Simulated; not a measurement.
# Levels of theory for ZnGeO3 (R-3)

All numbers come from an electronic-structure code. No magnetic order and no zero-point or thermal motion.

ZnGeO3 (R-3) from a database of computed structures, relaxed with r2SCAN+rVV10. The symmetry is R-3 (No. 148, trigonal); a = 4.957 Å, c = 13.785 Å in the conventional setting, 9.78 Å³ an atom. Around Zn lie 6 O at 1.99–2.28 Å; around Ge lie 6 O at 1.87–1.93 Å; around O lie 2 Ge at 1.87–1.93 Å and 2 Zn at 1.99–2.28 Å.

```cif
data_structure
_symmetry_space_group_name_H-M 'R-3:H'
_symmetry_Int_Tables_number 148
_cell_length_a 4.9571
_cell_length_b 4.9571
_cell_length_c 13.7850
_cell_angle_alpha 90.000
_cell_angle_beta 90.000
_cell_angle_gamma 120.000
_cell_volume 293.36
loop_
_atom_site_label
_atom_site_type_symbol
_atom_site_symmetry_multiplicity
_atom_site_Wyckoff_symbol
_atom_site_fract_x
_atom_site_fract_y
_atom_site_fract_z
_atom_site_occupancy
Zn1 Zn 6 c 0.33333 0.66667 0.03385 1
Ge1 Ge 6 c 0.00000 0.00000 0.15605 1
O1 O 18 f 0.69475 0.65149 0.09010 1
```

Relaxed lattice by functional, symmetry kept:

| functional | k mesh | a (Å) | c (Å) | volume (Å³/atom) |
| --- | --- | --- | --- | --- |
| PBE-D3(BJ) | 6×6×6 | 5.013 | 13.923 | 10.10 |
| r2SCAN+rVV10 | 6×6×6 | 4.957 | 13.785 | 9.78 |

Band edges at fixed r2SCAN+rVV10 geometry:

| level | k mesh | gap (eV) | kind | edges | least direct gap (eV) | rough cost |
| --- | --- | --- | --- | --- | --- | --- |
| PBE+SOC | 6×6×6 | 2.59 | indirect | (-0.073, 0.062, -0.255) → Γ | 2.76 | 4 core-minutes |
| r2SCAN | 6×6×6 | 3.25 | indirect | (-0.073, 0.062, -0.255) → Γ | 3.42 | 60 core-seconds |
| HSE06 | 4×4×4 | 4.49 | indirect | (-0.073, 0.062, -0.255) → Γ | 4.68 | 17 core-minutes |
| PBE0 | 4×4×4 | 5.21 | indirect | (-0.073, 0.062, -0.255) → Γ | 5.40 | 17 core-minutes |

Wave cutoffs: 420 eV, 500 eV (r2SCAN).
Points off the special ones are mesh points or PBE's searched band edges, reused at the other levels. PBE's own run along the path (2.62 eV) came before the search for the edges and missed one, so it isn't listed.
Costs come from shared machines and give only the order. The runs had 4 threads of Intel(R) Xeon(R) Processor @ 2.50GHz (Skylake/Cascade Lake) (shared host).

With HSE06 the valence top lies at k = (-0.073, 0.062, -0.255) and the conduction bottom at Γ, 4.49 eV higher; the smallest vertical gap, at Γ, is 4.68 eV.

All these functionals give a gap of the same kind, indirect.

Only the levels marked +SOC include spin-orbit coupling.

Coordinates of k points refer to the reciprocal vectors of the primitive cell of the runs.

The meshes of the hybrids are coarse, so their gaps aren't converged to the digits shown.
